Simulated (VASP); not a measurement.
# TiSe₂: options of its dispersion term

TiSe₂, P-3m1 (no. 164), 3 atoms in the cell. PBE with TS with self-consistent screening; PAW potentials Se, Ti_sv (PBE set). VASP 6.6.1.

Wanted: energy within 2 meV/atom; pressure within 0.1 GPa.

POSCAR:
```
TiSe2
1.0
    3.5360000000      0.0000000000      0.0000000000
   -1.7680000000      3.0622658278      0.0000000000
    0.0000000000      0.0000000000      6.0040000000
Se Ti
2 1
Direct
    0.6666666667      0.3333333333      0.7448000000
    0.3333333333      0.6666666667      0.2552000000
    0.0000000000      0.0000000000      0.0000000000
```

## Self-consistent screening

| Self-consistent screening | Energy less reference (meV/atom) | Pressure (GPa) | SCF iterations | Time (s) |
|---|---|---|---|---|
| default | 0.0 | -0.91 | 16 | 32 |
| SCSRAD = 30 | -0.2 | -0.92 | 16 | 19 |
| SCSRAD = 60 | -0.1 | -0.92 | 16 | 21 |
| LSCALER0 = F | 165.6 | 1.45 | 16 | 31 |

Chosen: default; SCSRAD = 30 would be accurate enough too and is faster here.

## The input

INCAR:
```
  PREC = Accurate
  ENCUT = 520
  EDIFF = 1E-7
  ISMEAR = 0
  SIGMA = 0.02
  LREAL = False
  LASPH = True
  ALGO = Normal
  NELM = 100
  ISIF = 2
  LWAVE = False
  LCHARG = False
  IVDW = 2
  LVDWSCS = True
```

KPOINTS:
```
k-points
0
Gamma
  6 6 3
```

Commands:
```
cat potpaw_PBE.64/Se/POTCAR potpaw_PBE.64/Ti_sv/POTCAR > POTCAR
mpirun -np 1 vasp_std > vasp.out
```

Limits: the k mesh, the cutoff and the smearing weren't tested, and some of these options change the model, not its accuracy.

The chosen input took VASP 6.6.1 32 s on 1 core (AMD EPYC 9R45 (Zen 5)), a shared host.
